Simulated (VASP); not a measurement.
**Zr2CN under changes of volume**

One of the cells (12.842 Å³/atom); the others are scaled copies at fixed shape and fractional positions:

```
Zr N C
1.0
     1.65588    0.95602    5.40820
    -1.65588    0.95602    5.40820
     0.00000   -1.91204    5.40820
Zr N C
2 1 1
Direct
  0.25093 0.25093 0.25093
  0.74907 0.74907 0.74907
  0.50000 0.50000 0.50000
  0.00000 0.00000 0.00000
```

The cell comes from a database or a generator and needn't be the stable form of this composition.

| Quantity | Value |
| --- | --- |
| Program | VASP 6.6.1 |
| Functional | PBE |
| Potentials or basis | VASP PAW PBE potentials, release 64 (Zr_sv, N, C) |
| Cutoff | 520 eV |
| k mesh | 9 × 9 × 9 |
| Occupations | fermi-dirac, width 0.05 eV |
| Spin | no spin polarisation |

```tsv
volume (Å³/atom)	energy over the lowest point (meV/atom)	pressure (GPa)	largest force (eV/Å)
11.835	38.64	17.5	0.202
12.087	15.96	11.3	0.139
12.339	?	?	?
12.842	0.00	-3.9	0.029
13.094	9.28	-8.0	0.078
13.346	24.68	-11.7	0.124
```

Task: What does the run at 12.339 Å³/atom give?

Result: Energy over the lowest point 2.55 meV/atom; pressure 5.7 GPa; largest force 0.079 eV/Å.

Worked out: A Birch-Murnaghan fit of order 3 (a polynomial in V^(-2/3)) to the other rows has its minimum at 12.63 Å³/atom with B0 = V·E''(V) = 236 GPa and B' = 4.2 at fixed shape and positions, which overstates the stiffness. It gives 2.56 meV/atom at 12.339 Å³/atom, against the run's 2.55, and -dE/dV = 5.8 GPa, against 5.7.

Energies are extrapolated to zero smearing.

Timing: 6 timed runs behind this (PBE equation of state; inputs of 4 atoms) took 2.2 to 3.7 min of wall time each (median 3.1 min), on one MPI rank of AMD EPYC 9R45 (Zen 5). Launch command: `mpirun -np 1 vasp_std > vasp.out`. The hosts were shared, so the times are rough.
